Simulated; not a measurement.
LiPt, DFT, PBEsol, all-electron LAPW, scalar-relativistic, run on 1 thread of Arm Neoverse V2 on a shared host.

The cell is COD entry 1523302, as deposited and not checked against the literature; nothing was relaxed. The listed cell was then made from it by scaling, straining or moving an atom.

Command: `dft run input.yaml --threads 1 --pin off --max-ram 3072MiB --backend cpu --events-out ev --progress --plain --runs-dir out`

```yaml
crystal:
  lattice:
    - [2.6911317682, 0.0, 0.0]
    - [-1.3455658841, 2.3305884762, 0.0]
    - [0.0, 0.0, 4.1688848904]
  atoms:
    - { symbol: Li, position: [0.0, 0.0, 0.5] }
    - { symbol: Pt, position: [0.6666666667, 0.3333333333, 0.0] }
kpoints:
  mp_grid: { grid: [17, 17, 10] }
  band_path:
    path:
      - [0.0, 0.0, 0.0]
      - [0.5, 0.0, 0.0]
      - [0.3333333333, 0.3333333333, 0.0]
      - [0.0, 0.0, 0.0]
      - [0.0, 0.0, 0.5]
      - [0.5, 0.0, 0.5]
      - [0.3333333333, 0.3333333333, 0.5]
      - [0.0, 0.0, 0.5]
      - [0.5, 0.0, 0.5]
    npoints: 5
scf:
  occupations: { method: fermi_dirac, width: 0.03 }
hamiltonian:
  xc: pbesol
  pseudopotentials: { kind: all_electron, lapw: { basis_error: 0.0005 } }
output:
  forces: true
  stress: true
  eigenvalues: true
```

(1) How large is the problem that the program sets up?

(2) Estimate the wall time and the peak memory.

Results:

(1) 198 irreducible k-points, 313 plane waves at Γ, 27 bands.

(2) 88 s of wall time for 7 SCF iterations, with a peak of 0.64 GiB. Times on shared machines scatter by tens of per cent.
